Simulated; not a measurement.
# TaS2: stress in a strained cell, part 2 of 2

TaS2 is deformed so: equal xx and yy strain of +1 %. What stress and forces result, by LAPW, PAW and all-electron datasets made for the crystal?

DFT LDA; a Materials Project cell. «Crystal datasets» are all-electron PAW datasets made for this crystal.

### Step 5. Datasets made for this crystal

input.yaml

```yaml
crystal:
  lattice:
    - [1.685501146, 0.9731245403, 6.328413583]
    - [-1.685501146, 0.9731245403, 6.328413583]
    - [0.0, -1.9462490807, 6.328413583]
  atoms:
    - { symbol: Ta, position: [0.16674899, 0.16674899, 0.16674899] }
    - { symbol: S, position: [0.58180508, 0.58180508, 0.58180508] }
    - { symbol: S, position: [0.41844593, 0.41844593, 0.41844593] }
kpoints:
  mp_grid: { grid: [13, 13, 13] }
scf:
  occupations: { method: fermi_dirac, width: 0.03 }
hamiltonian:
  xc: lda
  pseudopotentials: { kind: all_electron, datasets: crystal }
output:
  forces: true
  stress: true
  eigenvalues: true
  efg: { contact_densities: true }
```

Launch:

```console
$ dft run input.yaml --threads 1 --pin off --max-ram 6144MiB --backend cpu --events-out ev --progress --plain --runs-dir out
```

Standard output:

```text
basis.fft_grid_basis auto: the FFT boxes are laid along the combinations [[1, 0, -1], [0, 1, -1], [0, 0, 1]] of the cell's own vectors, 3.371, 3.371 and 6.621 Å long. The dense box has 24×24×45 points. Along the cell's own vectors, as sized, it would have 45×45×45, 3.52 times as many. Of the 6 symmetry operations that the crystal satisfies within crystal.symmetry.tolerance (time reversal apart; of a slab, those that keep its plane) the dense box along the cell's own vectors carries 6, and the one as laid loses 4 of those. basis.fft_grid_basis: typed keeps the cell's own vectors: state it where this run's energies or levels are differenced outside the engine with another run's, or held beside a run that keeps those vectors.
hamiltonian.pseudopotentials.datasets: crystal makes datasets for this crystal and solves the spheres of its atoms anew in each pass: cutoff 400.0 eV, the density's 1600.0 eV; for an error of 0.50 meV an atom under PBE, 1.5 meV for the cell; an energy difference from a run of another recipe may be off by several times the error for the cell, under r2SCAN by more, where some 0.1 meV an atom stays at smaller errors; S in spheres of 1.111 Å, 6 of its electrons in bands; Ta in spheres of 1.376 Å, 27 of its electrons in bands
band count auto-derived: 26 (N_el = 39.0; filled up to band 20; 24 by the electrons, moments and atoms)
Ta: output.efg is read without spin–orbit coupling, which moves field gradients at and beside such atoms by some per cent and up to a factor of two; PAW files take it under magnetization.noncollinear and magnetization.spin_orbit
Engine: dft
Pseudopotentials: kind: all_electron
Pseudopotential: Ta, paw, valence charge 27, recommended cutoff 400 eV (normal), Koelling and Harmon's equation, gaussian nucleus
Pseudopotential: S, paw, valence charge 6, recommended cutoff 400 eV (normal), Koelling and Harmon's equation, gaussian nucleus
Functional definition: SPW92
  exchange = slater_x
  correlation = pw_c
Crystal: 3 atoms, lattice volume = 62.279 Å³
Basis set: ecut = 400 eV, 1155 PW (Γ), FFT grids on a1−a3, a2−a3, a3
Bands: 26, of which v1, the nominal top of the filled ones, is band 20 counted from 1 (19 counted from 0)
Symmetry: 6 space group operations
Space group: R3m (ITA 160), of the structure as read, at distance tolerance 4.0e-5 Å
k-points: 231 of 2197 (time reversal used)
Non-local potential: Ta, projectors of the file, l = 0: 2, l = 1: 2, l = 2: 1, l = 3: 2
Non-local potential: S, projectors of the file, l = 0: 1, l = 1: 1, l = 2: 2
PAW form: soft (Blöchl's): semilocal exchange-correlation on the pseudo side does not see the compensation charge
PAW one-centre angular grid: Ta, 590 points (default); XC on its mesh's 1823 points in the sphere
PAW one-centre angular grid: S, 110 points (default); XC on its mesh's 1917 points in the sphere
Initial density: superposition of atomic densities (neutral atoms: chi_scale 0, normalization atom)
Initial wavefunctions: pseudopotential atomic-orbital guess
Functional: x = slater, c = lda
iter 1 solved again at ethr=1.60e-2 eV; its pass at ethr=1.00e-1 eV (dr2=6.24e0 eV) is discarded
SCF iter   1: F=—  HF=-445984.931007 eV  |F-HF|=—  |Δ(HF+E_count)|=         —  Δρ=7.19e-2  dr2=5.80e0  ethr=1.60e-2  ⟨swp⟩=2.4  Hψ=31719  notcnv=0
preconditioner: auto → LDOS  [metal: Δε(μ)=0.008 eV  Ē_g=16.057 eV  σ=0.030 eV  W_gap=0.07  n_scr=16 (ndim 8)  ℏωp=26.2 eV  f_vac=0.055  D(μ)=2.84/eV (n_scr^D=28)  β→1.0]
SCF iter   2: F=—  HF=-445983.612386 eV  |F-HF|=—  |Δ(HF+E_count)|=    1.32e0  Δρ=3.88e-2  dr2=1.11e0  ethr=1.49e-2  ⟨swp⟩=3.4  Hψ=15381  notcnv=0  defer=21
SCF iter   3: F=—  HF=-445983.387394 eV  |F-HF|=—  |Δ(HF+E_count)|=   2.25e-1  Δρ=1.46e-2  dr2=1.85e-1  ethr=2.85e-3  ⟨swp⟩=3.6  Hψ=15511  notcnv=0  defer=18
iter 4 solved again at ethr=3.87e-5 eV; its pass at ethr=4.75e-4 eV (dr2=1.51e-2 eV) is discarded
SCF iter   4: F=—  HF=-445983.341545 eV  |F-HF|=—  |Δ(HF+E_count)|=   4.58e-2  Δρ=4.03e-3  dr2=1.48e-2  ethr=3.87e-5  ⟨swp⟩=2.2  Hψ=29453  notcnv=0  defer=31
SCF iter   5: F=—  HF=-445983.334865 eV  |F-HF|=—  |Δ(HF+E_count)|=   6.68e-3  Δρ=1.68e-3  dr2=3.01e-3  ethr=3.79e-5  ⟨swp⟩=2.6  Hψ=11091  notcnv=0  defer=69
SCF iter   6: F=—  HF=-445983.337746 eV  |F-HF|=—  |Δ(HF+E_count)|=   2.88e-3  Δρ=4.43e-4  dr2=1.20e-4  ethr=7.72e-6  ⟨swp⟩=3.4  Hψ=16015  notcnv=0  defer=20
SCF iter   7: F=—  HF=-445983.337735 eV  |F-HF|=—  |Δ(HF+E_count)|=   1.12e-5  Δρ=1.71e-4  dr2=2.02e-5  ethr=3.09e-7  ⟨swp⟩=2.1  Hψ=10684  notcnv=0  defer=6
SCF iter   8: F=—  HF=-445983.337737 eV  |F-HF|=—  |Δ(HF+E_count)|=   2.17e-6  Δρ=3.69e-5  dr2=1.00e-6  ethr=5.19e-8  ⟨swp⟩=2.9  Hψ=10992  notcnv=0  defer=3
SCF iter   9: F=-445983.337737 eV  HF=-445983.337737 eV  |F-HF|=3.45e-8  |Δ(HF+E_count)|=   1.75e-7  Δρ=1.01e-5  dr2=5.99e-8  ethr=2.57e-9  ⟨swp⟩=3.0  Hψ=11903  notcnv=0  defer=1
SCF 1 converged in 9 iterations: F = -445983.337738 eV  dr2 = 5.99e-8
  Residual-converged pass: ⟨swp⟩=4.0  Hψ=15404  notcnv=0  max |occ|·‖R‖ = 6.4e-6 eV (tolerance 6.5e-6 eV)  dr2=6.16e-8  dr2_onsite=3.65e-8  max |Δocc| = 3.4e-10
SCF converged after 9 iterations
Free energy (F): -445983.337738 eV
Harris-Foulkes:  -445983.337738 eV  (|F-HF|=3.45e-8)
Internal energy: -445983.330221 eV  (E = F + TS)
E sigma→0 (E₀):  -445983.333979 eV
Entropy (-TS):   -0.007517 eV (-2.506 meV/atom)
Past the cutoff: the bands carry plane waves up to 1.75 times it, of which those up to 1.5 times it add -0.000488 eV an atom, each by itself; the spheres take 0.000485 eV an atom off the energy for waves past 1.75 times it
By the cutoff:   a pressure is off by up to 0.008 GPa (1.2 times the spheres' own share and the shells' term, over an atom's volume, and 0.004 GPa: a bound that held against runs at twice the plane waves)
Past the cutoffs: a stress includes 0.0021 GPa for waves and charges beyond them, in addition to the slope of what the spheres take
In the spheres:  the bands' charges fall short by 1.8e-7 e at most (sound up to 1e-3)
Fermi energy:    10.613399 eV
--- Per-component energies (eV) ---
  The terms above E_closure are by the made datasets' own strengths, without shells solved beside the bands.
--- Forces (eV/Å), atoms counted from 1 ---
  atom   1  Ta     0.00000000     0.00000000    -0.00755593
  atom   2  S      0.00000000     0.00000000    -0.45225475
  atom   3  S     -0.00000000    -0.00000000     0.45975621
  max |Σ_I F_I| component: 5.45e-5 eV/Å
--- Stress (GPa, compression-positive) ---
       -8.644191       0.000000       0.000000
        0.000000      -8.644191      -0.000000
        0.000000      -0.000000      -5.348158
  P = ⅓ Tr σ = -7.5455 GPa (-75.455 kbar)
--- PAW observables at the nuclei: V_zz in 10²¹ V/m², potentials from the cell's mean, atoms counted from 1 ---
  atom   1  Ta V_zz =   -16.231210   η = 0.0000   by run symmetry: allowed
            electrostatic potential = -14480.904133 V   contact ρ = 8119526.671169 e/Å³
  atom   2  S  V_zz =    -4.324813   η = 0.0000   by run symmetry: allowed
            electrostatic potential = -1633.099281 V   contact ρ = 19623.947709 e/Å³
  atom   3  S  V_zz =    -4.370410   η = 0.0000   by run symmetry: allowed
            electrostatic potential = -1633.093939 V   contact ρ = 19623.937643 e/Å³
--- Band table (eV; the first three rows and the last of 231) ---
  k-point 0: bands = ["-57.3419", "-23.8482", "-23.7527", "-23.7527", "-9.2556", "-9.2280", "-9.2232", "-9.2231", "-9.2231", "-9.2122", "-9.2122", "-3.3037", "-1.5089", "4.7601", "8.1544", "8.1544", "9.2623", "9.2623", "10.2581", "11.3815", "13.7461", "13.7461", "13.9916"]
  k-point 1: bands = ["-57.3413", "-23.8453", "-23.7685", "-23.7563", "-9.2546", "-9.2289", "-9.2241", "-9.2227", "-9.2220", "-9.2127", "-9.2123", "-3.2231", "-1.4913", "4.8635", "7.9080", "8.2291", "9.0012", "9.1306", "10.2911", "11.3587", "13.7254", "13.7822", "13.8963"]
  k-point 2: bands = ["-57.3394", "-23.8373", "-23.8118", "-23.7664", "-9.2519", "-9.2316", "-9.2250", "-9.2215", "-9.2204", "-9.2140", "-9.2126", "-2.9925", "-1.4410", "5.1517", "7.3251", "8.4366", "8.4449", "8.8100", "10.2046", "11.1859", "13.4330", "13.8197", "13.8993"]
  k-point 230: bands = ["-57.3413", "-23.8454", "-23.7685", "-23.7563", "-9.2546", "-9.2289", "-9.2241", "-9.2227", "-9.2220", "-9.2127", "-9.2123", "-3.0699", "-1.7752", "5.7080", "7.8873", "8.2086", "8.2210", "9.1678", "9.3482", "11.9532", "13.7370", "13.8183", "13.9462"]
```

It took 3 min on 1 thread of Arm Neoverse V1, shared host; peak memory 2.1 GiB.

Result: pressure -7.55 GPa; no gap; largest force 0.460 eV/Å; Vzz Ta1 -16.23 (η = 0.00), S2 -4.32 (η = 0.00), S3 -4.37 (η = 0.00) (10²¹ V/m²).

### Step 6. Side by side

Stress (GPa, compression positive):

| method | xx | yy | zz | yz | xz | xy |
| --- | --- | --- | --- | --- | --- | --- |
| LAPW | -8.64 | -8.64 | -5.35 | 0.00 | 0.00 | 0.00 |
| PAW | -8.69 | -8.69 | -5.37 | 0.00 | 0.00 | 0.00 |
| crystal datasets | -8.64 | -8.64 | -5.35 | 0.00 | 0.00 | 0.00 |

Forces (eV/Å):

| atom | LAPW x | LAPW y | LAPW z | PAW x | PAW y | PAW z | crystal datasets x | crystal datasets y | crystal datasets z |
| --- | --- | --- | --- | --- | --- | --- | --- | --- | --- |
| Ta1 | 0.000 | 0.000 | -0.007 | 0.000 | 0.000 | -0.008 | 0.000 | 0.000 | -0.008 |
| S2 | 0.000 | 0.000 | -0.452 | 0.000 | 0.000 | -0.454 | 0.000 | 0.000 | -0.452 |
| S3 | 0.000 | 0.000 | 0.460 | 0.000 | 0.000 | 0.462 | 0.000 | 0.000 | 0.460 |

| method | pressure (GPa) | largest force (eV/Å) | Vzz Ta1 (10²¹ V/m²) | Vzz S2 (10²¹ V/m²) | Vzz S3 (10²¹ V/m²) | SCF cycles, all passes |
| --- | --- | --- | --- | --- | --- | --- |
| LAPW | -7.54 | 0.460 | – | – | – | 8 |
| PAW | -7.58 | 0.462 | -16.69 | -4.33 | -4.37 | 7 |
| crystal datasets | -7.55 | 0.460 | -16.23 | -4.32 | -4.37 | 9 |

### Step 7. Summary of results

This closing draws on all 2 parts.

| quantity | value |
| --- | --- |
| pressure | LAPW -7.54, PAW -7.58, crystal datasets -7.55 GPa |
| largest shear or deviatoric stress (LAPW) | 2.20 GPa |

What this shows: The largest part of the stress beyond the pressure is 2.20 GPa in size, in the zz component; the atoms are carried along and not relaxed. No run of the undeformed cell stands beside it, so the pressure holds what the given cell had before the change. PAW: stress within 0.05 GPa of LAPW, forces within 2 meV/Å. Crystal datasets: stress within 0.01 GPa of LAPW, forces within 1 meV/Å. Spin-orbit coupling is left out, though the cell holds Ta; in elements this heavy it can shift bands and gaps by tenths of an eV. TaS2 has an odd count of electrons, so a run without spin can force a false metal and spoil its energy.
